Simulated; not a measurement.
The system is CsH.

```
Cs H
1.0
     0.00000    3.18800    3.18800
     3.18800    0.00000    3.18800
     3.18800    3.18800    0.00000
Cs H
1 1
Direct
  0.00000 0.00000 0.00000
  0.50000 0.50000 0.50000
```

Program: an electronic-structure code. Alike in all runs: potentials or basis built-in PAW; no spin polarisation; cell as given; smearing fermi-dirac 0.05 eV.

Task: Order these runs on this cell by their band gap on the k mesh, lowest first.
A. level HSE06 form with a typed share of exact exchange; k mesh 4 × 4 × 4; cutoff (eV) 420; screening (1/Å) 0.6; share of exact exchange 0.25; mesh quality coarse
B. level LDA; k mesh 7 × 7 × 7; cutoff (eV) 420; points for each segment of the path 14; mesh quality not flagged
C. level r2SCAN; k mesh 7 × 7 × 7; cutoff (eV) 500; points for each segment of the path 14; mesh quality not flagged
D. level PBEsol; k mesh 7 × 7 × 7; cutoff (eV) 420; points for each segment of the path 14; mesh quality not flagged
E. level HSE06; k mesh 6 × 6 × 6; cutoff (eV) 420; points for each segment of the path 4; mesh quality not flagged

Result: B (2.24 eV), D (2.41 eV), A (2.63 eV), C (2.91 eV), E (3.26 eV).

Caveats: some runs use coarse meshes; spin-orbit coupling is left out, which moves the levels of the heavy elements; the k mesh misses the band edges, so the gap on the mesh is wider than the one along the path (some runs).

Not every run made on this cell is shown here.

Cost: 5 timed runs behind this (inputs of 2 atoms) took 1.7 to 58 s of wall time each (median 4.1 s), on 1 to 2 threads of various AMD EPYC, Arm Neoverse and Intel Xeon processors, plus one NVIDIA H100 GPU for one of the runs. The hosts were shared with other jobs. The program was a development build.
